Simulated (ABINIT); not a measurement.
Runs of ABINIT 10.8.3 (patched build) on HgS. The structure is cubic, space group F-43m (No. 216). Conventional cell: a = 5.852 Å, b = 5.852 Å, c = 5.852 Å, α = 90.00°, β = 90.00°, γ = 90.00°. Hg (site symmetry -43m) has 4 S at 2.53 Å as nearest neighbours. S (site symmetry -43m) is surrounded by 4 Hg at 2.53 Å. Measurements of this composition are mostly on another form, of space group No. 152.

```csv
task,level,potentials or basis,k mesh,cutoff (eV),fine-grid cutoff,gap on the mesh (eV),pressure (GPa)
single point,PBE,JTH PAW PBE v2.0,10 × 10 × 10,544,1088.46 eV,none,4.3
band structure,PBEsol,JTH PAW PBE v2.0,8 × 8 × 8,544,1088.46 eV,none,(b)
single point,LDA,JTH PAW LDA v2.0,10 × 10 × 10,544,1088.46 eV,none,-1.2
band structure,LDA,PseudoDojo NC SR LDA v0.4.1 standard,8 × 8 × 8,816,-,none,-1.5
band structure,OLYP,JTH PAW PBE v2.0,8 × 8 × 8,544,1088.46 eV,none,(a)
single point,r2SCAN,JTH PAW PBE v2.0,6 × 6 × 6,653,1251.72 eV,none,2.9
```

Alike in all rows: no spin polarisation; cell as given; smearing fermi-dirac 0.05 eV.

Fill in the values left out.

(a) 5.9; (b) 1.0.

Caveats: the PAW data sets were made with another functional, which shifts forces and pressure a little (some runs); spin-orbit coupling is left out, which moves the levels of the heavy elements (some runs).

A k mesh can miss the band edges, and the runs leave out spin-orbit coupling on Hg.

A gap of «none» marks a metal or a gap under the smearing width.

The runs don't all hold the same shells in valence.

Wall times with 2 atoms in the input: r2SCAN single point, 86 s; PBE single point, 87 s; OLYP band structure, 1.7 min; LDA single point, 1.8 min; PBEsol band structure, 2.5 min; LDA band structure, 3.7 min. They ran on one thread of Arm Neoverse V1. Launch command: `abinit run.abi > log 2>&1`. This isn't a like-for-like benchmark. The hosts were shared with other jobs, which can slow a run.
